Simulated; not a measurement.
# TeH6O6: a single-point run

Aim: the field gradients at the nuclei of TeH6O6, from a sound single-point run.

Method: DFT, PBE, plane-wave PAW, default files, scalar-relativistic.

**1. The structure to begin with**

It takes space group P1 (No. 1, triclinic). Conventional cell: a = 5.455 Å, b = 5.530 Å, c = 5.727 Å, α = 116.17°, β = 116.41°, γ = 91.15°. Te (site symmetry 1) has 6 O at 1.94 to 1.97 Å as nearest neighbours. H (site symmetry 1) is surrounded by 1 O at 1.01 Å. Around H (site symmetry 1) lie 1 O at 0.99 Å. O (site symmetry 1) is surrounded by 1 H at 1.01 Å. Only part of the 13 independent sites is listed.

Coordinates:

```
Te H O
1.0
     5.45482    0.00000    0.00000
    -0.11141    5.52866    0.00000
    -2.54729   -2.57786    4.43389
Te H O
1 6 6
Direct
  0.99230 0.99578 0.99938
  0.39929 0.22321 0.00623
  0.81221 0.78141 0.45768
  0.76643 0.38068 0.97367
  0.58158 0.75052 0.97363
  0.16489 0.17287 0.53466
  0.21262 0.59984 0.99248
  0.19536 0.23088 0.92874
  0.72885 0.75787 0.57026
  0.73043 0.23246 0.01623
  0.78720 0.75870 0.06368
  0.24363 0.22370 0.43202
  0.25750 0.76436 0.97651
```

**2. The calculation**

Contents of input.yaml:

```yaml
crystal:
  lattice:
    - [5.454823, 0.0, 0.0]
    - [-0.11141, 5.528664, 0.0]
    - [-2.54729, -2.577855, 4.433889]
  atoms:
    - { symbol: Te, position: [0.992296, 0.995778, 0.999375] }
    - { symbol: H, position: [0.399286, 0.223214, 0.006233] }
    - { symbol: H, position: [0.812213, 0.781405, 0.457682] }
    - { symbol: H, position: [0.76643, 0.380682, 0.973674] }
    - { symbol: H, position: [0.581583, 0.750525, 0.973629] }
    - { symbol: H, position: [0.16489, 0.172874, 0.534664] }
    - { symbol: H, position: [0.212621, 0.599836, 0.992481] }
    - { symbol: O, position: [0.195356, 0.230883, 0.928741] }
    - { symbol: O, position: [0.728854, 0.757872, 0.570263] }
    - { symbol: O, position: [0.730426, 0.232459, 0.016229] }
    - { symbol: O, position: [0.787199, 0.758695, 0.063682] }
    - { symbol: O, position: [0.243628, 0.223702, 0.432022] }
    - { symbol: O, position: [0.257504, 0.764361, 0.976512] }
kpoints:
  mp_grid: { grid: [5, 4, 5] }
scf:
  occupations: { method: fermi_dirac, width: 0.02 }
  max_iter: 60
hamiltonian:
  xc: pbe
  pseudopotentials: { kind: paw }
output:
  forces: true
  stress: true
  populations: true
  efg:
    quadrupole_moments_barn: { H: 0.00285783, O: -0.02558 }
    contact_densities: true
basis:
  ecutrho_ratio: 1
```

On the command line:

```sh
dft run input.yaml --threads 1 --pin off --max-ram 2560MiB --backend cpu --events-out ev --progress --plain --runs-dir out
```

What happens when this is run?

The run converged and reported no error, with warnings (cutoff below recommended, gradients without spin orbit). Its log warns: «basis.ecutrho_ratio = 1 (ecutrho = 420 eV) is below the records' recommended 1680 eV»

Look at the input: basis.ecutrho_ratio is 1. The grid or cutoff for the density and potential is too coarse for the wavefunction basis: a density holds Fourier components up to twice the waves' wavevector.

Run again and compare: delete basis.ecutrho_ratio (the default then holds).

Cost: of two timed runs behind this (inputs of 13 atoms), the shorter needed 35 s of wall time and the longer 37 s, on one thread of Arm Neoverse V2. The hosts were shared, and the program was a development build.
